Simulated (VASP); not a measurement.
The system is BW2.

```
W B
1.0
    -5.56800    5.56800    4.74400
     5.56800   -5.56800    4.74400
     2.78400    2.78400   -2.37200
W B
16 8
Direct
  0.41866 0.33658 0.50629
  0.41925 0.83250 0.49786
  0.91812 0.33431 0.50024
  0.91721 0.83712 0.50174
  0.16344 0.41189 0.15675
  0.16458 0.91609 0.16504
  0.66473 0.41332 0.15600
  0.67207 0.91784 0.16709
  0.07896 0.15754 0.47521
  0.08586 0.66495 0.49888
  0.58041 0.16991 0.50542
  0.58844 0.67300 0.51449
  0.33069 0.08374 0.82675
  0.32913 0.58273 0.83237
  0.83174 0.08410 0.83292
  0.83310 0.58326 0.83911
  0.37842 0.37761 0.00800
  0.37539 0.87121 0.99953
  0.87500 0.38026 0.99896
  0.87064 0.87395 0.99316
  0.12263 0.12204 0.00176
  0.12406 0.62054 0.99511
  0.62183 0.12042 0.00536
  0.62736 0.62474 0.00797
```

The cell isn't the ideal one: supercell [2, 2, 1], atoms moved at random, drawn with an rms of 0.05 Å.

| Quantity | Value |
| --- | --- |
| Program | VASP 6.6.1 |
| Task | relaxation of the atoms |
| Functional | PBE |
| Potentials or basis | VASP PAW PBE potentials, release 64 (W_sv, B) |
| Cutoff | 520 eV |
| k mesh | 3 × 3 × 5 |
| Occupations | gaussian, width 0.05 eV |
| Spin | no spin polarisation |

At the start: pressure 5.7 GPa; volume 12.26 Å³/atom.

Problem. Where does the relaxation end?

Solution. Over 14 steps the energy falls by 17.5 meV/atom; space group I4/m (No. 87, to 0.05 Å).

Step by step:
```tsv
step	energy change (eV)	largest force (eV/Å)	pressure (GPa)
1	0.0000	1.6803	5.66
2	-0.3529	0.7427	5.46
3	-0.3705	0.4861	5.36
4	-0.4104	0.1581	5.26
5	-0.4110	0.1584	5.25
6	-0.4171	0.0752	5.23
7	-0.4179	0.0586	5.22
8	-0.4190	0.0374	5.24
9	-0.4190	0.0355	5.24
10	-0.4194	0.0233	5.23
11	-0.4194	0.0236	5.23
12	-0.4196	0.0171	5.23
13	-0.4197	0.0183	5.23
14	-0.4198	0.0086	5.23
```

Final structure:
```xyz
24
Lattice="-5.5680 5.5680 4.7440 5.5680 -5.5680 4.7440 2.7840 2.7840 -2.3720" Properties=species:S:1:pos:R:3 pbc="T T T"
W     0.9406    1.8338    2.3695
W     3.7230   -0.9516    4.7417
W    -1.8446    4.6163    4.7418
W     0.9406    1.8337    7.1139
W     1.8381   -0.9393    2.3698
W     4.6222   -3.7233    4.7417
W    -0.9465    1.8450    4.7414
W     1.8373   -0.9386    7.1135
W     1.8395    0.9480   -0.0024
W     4.6248   -1.8348    2.3701
W    -0.9433    3.7336    2.3697
W     1.8389    0.9476    4.7417
W     0.9418    3.7208   -0.0022
W     3.7258    0.9367    2.3698
W    -1.8419    6.5048    2.3698
W     0.9419    3.7205    4.7416
B     2.7825    2.7818    1.1956
B     5.5662   -0.0021    3.5730
B    -0.0010    5.5658    3.5731
B     2.7824    2.7815    5.9396
B     2.7819    2.7840   -1.2003
B     5.5658   -0.0004    1.1677
B    -0.0031    5.5686    1.1657
B     2.7808    2.7841    3.5430
```

Run time: the PBE relaxation behind this (24 atoms in its input) needed 15 min (wall time) on one NVIDIA H100 GPU, with one MPI rank of AMD EPYC 7R13 (Zen 3). Command: `mpirun -np 1 vasp_std > vasp.out`. The host was shared with other jobs.
